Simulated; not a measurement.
YMn2Si2 (I4/mmm): electronic heat capacity from the density of states

Theory: DFT PBE, scalar-relativistic, plane waves, PAW.

Settings: cutoff 420 eV, Γ-centred mesh 12×12×12 on the computed 5-atom cell, Gaussian smearing of 0.10 eV; collinear spin from starting moments 0 1.99 1.99 0 0 μB.

Relaxed cell: I4/mmm, a = 3.889 Å, b = 3.889 Å, c = 10.346 Å, α = 90.00°, β = 90.00°, γ = 90.00°, 5 atoms in the primitive cell. Whether it is the stable form of this composition wasn't checked.

The density of states at the Fermi level is 2.873 states/eV in the cell of 5 atoms (1 formula unit; both spins, tetrahedra on a 18×18×18 mesh). The run ends with a moment of 3.55 μB a cell (largest on a site 1.81 μB), and the figure is for this state; a paramagnetic sample can have a quite different one. Another magnetic order, if the compound takes it, can change N(E_F) and the shape of the cell a good deal.

Task: What Sommerfeld coefficient does this give?

Result: Per formula unit N(E_F) = 2.873 states/eV. γ = (π²/3) k_B² N(E_F) N_A = 2.357 mJ/(mol K²) per state/eV, so γ = 6.8 mJ/(mol K²), a mole of formula units. This is the bare band result: a measured γ of the same phase and magnetic order is as a rule larger by a factor 1 + λ from phonons and spin fluctuations. N(E_F) at one energy is sensitive to the mesh where the density of states has sharp peaks.

Only parallel moments were tried here.

Only this magnetic start was tried.

A run of the calculation behind this (5 atoms in its input, 3 SCF iterations) needed 8.1 min of wall time on one thread of Intel Xeon at 2.5 GHz (Skylake/Cascade Lake), with a peak memory of 1.3 GiB. Command: `dft run input.yaml --threads 1 --pin off --max-ram 2560MiB --backend cpu --events-out ev --progress --plain --runs-dir out`. The host was shared, so the time is rough. The program was a development build.
